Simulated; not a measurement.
# Be2B (Fm-3m): response to moved atoms and strain

Aim: move atoms of Be2B (Fm-3m) or strain its cell, and read the forces, the stress and the rise in energy.

Computed with an electronic-structure code (DFT PBEsol, scalar-relativistic, plane waves, PAW, unless a step's input says otherwise).

1 further run of the same task is left out (set aside as unsound or not needed).

## 1. The starting structure

It takes space group Fm-3m (No. 225, cubic). Conventional cell: a = 4.554 Å, b = 4.554 Å, c = 4.554 Å, α = 90.00°, β = 90.00°, γ = 90.00°. Around Be (site symmetry -43m) lie 4 B at 1.97 Å. Around B (site symmetry m-3m) lie 8 Be at 1.97 Å.

Structure file:

```
CELL_PARAMETERS angstrom
0.00000 2.27689 2.27689
2.27689 0.00000 2.27689
2.27689 2.27689 0.00000
ATOMIC_POSITIONS crystal
Be 0.25000 0.25000 0.25000
Be 0.75000 0.75000 0.75000
B 0.00000 0.00000 0.00000
```

An earlier run at PBEsol left this cell at 7.869 Å³/atom and -0.06 GPa (12×12×12 mesh).

The changes: atom 1 (Be) moved 0.02 Å along x; strain e4 = -0.01, atoms carried along.

## 2. Atom 1 (Be) moved 0.02 Å along x

input.yaml reads:

```yaml
crystal:
  lattice:
    - [0.0, 2.2768877296, 2.2768877296]
    - [2.2768877296, 0.0, 2.2768877296]
    - [2.2768877296, 2.2768877296, 0.0]
  atoms:
    - { symbol: Be, position: [0.2456080399, 0.2543919601, 0.2543919601] }
    - { symbol: Be, position: [0.75, 0.75, 0.75] }
    - { symbol: B, position: [0.0, 0.0, 0.0] }
basis:
  ecutwfc: 420
  ecutrho_ratio: 4
kpoints:
  mp_grid: { grid: [12, 12, 12] }
hamiltonian:
  xc: pbesol
scf:
  occupations: { method: gaussian, width: 0.05 }
output:
  forces: true
  stress: true
  eigenvalues: true
  write_density: true
  write_potential: true
  elf: true
  volumetric_format: npy
```

Started as:

```console
$ dft run input.yaml --threads 4 --pin off --max-ram 4096MiB --backend cpu --events-out ev --progress --plain --runs-dir out
```

After this run come: Strain e4 = -0.01, atoms carried along.

**Question.** What will these runs give? Wanted: for each run, change; change of free energy; largest force; largest change of stress.

The runs gave:

| change | change of free energy (meV/atom) | largest force (eV/Å) | largest change of stress (GPa) |
| --- | --- | --- | --- |
| atom 1 (Be) moved 0.02 Å along x | 0.51 | 0.152 | 0.51 |
| strain e4 = -0.01, atoms carried along | 0.39 | 0.037 | 1.63 |

Moving atom 1 by 0.02 Å meets a restoring force of 0.152 eV/Å along the move, a force constant of about 7.6 eV/Å². The strain e4 = -0.01 changes that stress component by +1.63 GPa (compression positive), a ratio of 163 GPa; that is a secant over a finite strain with the atoms carried along, not the elastic constant. No change lowers the energy by more than 0.5 meV/atom; other distortions weren't tried.

Timing: 3 timed runs behind this (PBEsol single point; inputs of 3 atoms) needed 1.7 to 3.6 s of wall time each, on 4 threads of Arm Neoverse N1. The hosts were shared with other jobs. The program was a development build.
